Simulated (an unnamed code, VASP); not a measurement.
# RbCl in VASP and in the unnamed code

```
CELL_PARAMETERS angstrom
3.88642 0.00000 0.00000
0.00000 3.88642 0.00000
0.00000 0.00000 3.88642
ATOMIC_POSITIONS crystal
Rb 0.00000 0.00000 0.00000
Cl 0.50000 0.50000 0.50000
```

Measurements of this composition are mostly on another form, of space group No. 225.

Alike in both runs: functional PBEsol; k mesh 6 × 6 × 6; occupations gaussian, width 0.02 eV; no spin polarisation.

The unnamed code relaxed the structure, and its values are those at the end. VASP's run is a single point on that final structure, the one shown.

|  | VASP | unnamed code |
| --- | --- | --- |
| version | VASP 6.6.1 | unnamed code |
| potentials or method | VASP PAW PBE potentials, release 64 (Rb_sv, Cl) | scalar-relativistic, plane waves, PAW |
| plane-wave cutoff (eV) | 520 | 420 |
| valence electrons in the cell | 16 | 16 |

|  | VASP | unnamed code | unnamed code less VASP |
| --- | --- | --- | --- |
| gap on the k mesh at the Fermi level (eV) | 4.94 | 4.94 | +0.003 |
| least direct gap on the mesh (eV) | 5.03 | 5.03 | +0.001 |
| pressure (GPa) | 0.0 | 0.0 | -0.04 |

With one functional, cell and mesh, what is left measures potentials, basis and numerics.

Caveats: the PAW data sets were made with another functional, which shifts forces and pressure a little (VASP). As with any semilocal functional, this PBEsol gap is likely too small. A k mesh can miss the band edges.

How long it took:

|  | VASP | unnamed code |
| --- | --- | --- |
| wall time | not given | 4 s |
| run on | 1 core | 1 thread |
| processor | Intel Xeon Platinum 8375C (Ice Lake) | Intel Xeon 6975P-C (Granite Rapids) |
| launch command | `mpirun -np 1 vasp_std > vasp.out` | `dft run input.yaml --threads 1 --pin off --max-ram 2560MiB --backend cpu --events-out ev --progress --plain --runs-dir out` |

Each time is that of a single run on a shared host, so it is rough. The unnamed code's time covers its whole relaxation, of 5 steps. The unnamed code was a development build.
